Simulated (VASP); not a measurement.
Here is a VASP 6.6.1 calculation.

POSCAR

```
SnS
1.0
    0.0000000000      2.9000000000      2.9000000000
    2.9000000000      0.0000000000      2.9000000000
    2.9000000000      2.9000000000      0.0000000000
Sn S
1 1
Direct
    0.5000000000      0.5000000000      0.5000000000
    0.0000000000      0.0000000000      0.0000000000
```

Contents of INCAR.step1:

```
SYSTEM = SnS
ALGO = Fast
EDIFF = 1E-8
ENCUT = 450
GGA = PE
ISMEAR = 0
LASPH = .True.
LCHARG = .False.
LREAL = .False.
LWAVE = .True.
NELM = 100
PREC = Accurate
SIGMA = 0.01
```

INCAR.step2

```
SYSTEM = SnS
ALGO = Exact
EDIFF = 1E-8
ENCUT = 450
GGA = PE
ISMEAR = 0
ISTART = 1
LASPH = .True.
LCHARG = .False.
LOPTICS = .True.
LREAL = .False.
LWAVE = .True.
NBANDS = 234
NELM = 1
PREC = Accurate
SIGMA = 0.01
```

Contents of INCAR.step3:

```
SYSTEM = SnS
ALGO = EVGW0
EDIFF = 1E-8
ENCUT = 450
ENCUTGW = 160
GGA = PE
ISMEAR = 0
ISTART = 1
LASPH = .True.
LCHARG = .False.
LREAL = .False.
LWAVE = .False.
NBANDS = 234
NBANDSGW = 18
NELMGW = 1
NOMEGA = 50
PREC = Accurate
PRECFOCK = Fast
SIGMA = 0.01
```

File KPOINTS:

```
k-points
0
Gamma
  4 4 4
  0 0 0
```

Potentials or basis: VASP PAW PBE potentials, release 64 (Sn_d_GW, S_GW).

The run is started by

```sh
$ cat potpaw_PBE.64/Sn_d_GW/POTCAR potpaw_PBE.64/S_GW/POTCAR > POTCAR
$ cp INCAR.step1 INCAR
$ mpirun -np 1 vasp_std > vasp.out
$ cp INCAR.step2 INCAR
$ mpirun -np 1 vasp_std > vasp.out
$ cp INCAR.step3 INCAR
$ mpirun -np 1 vasp_std > vasp.out
```

What does it give for the quasiparticle gap?

0.72 eV.

Predict the least direct quasiparticle gap.

0.72 eV.

Estimate the band gap on the k mesh, mean-field level.

0.61 eV, direct.

Caveat: the k mesh is coarse (spacing up to 0.47 Å⁻¹), so the values aren't converged; bands, screening cutoff and mesh are small and nothing is extrapolated, so the quasiparticle values aren't converged; spin-orbit coupling is left out, which moves the levels of the heavy elements. A k mesh can miss the band edges.

Timing: the VASP run behind this (2 atoms in its input) took 12 min on one MPI rank of Intel Xeon Platinum 8375C (Ice Lake). The host was shared with other jobs.
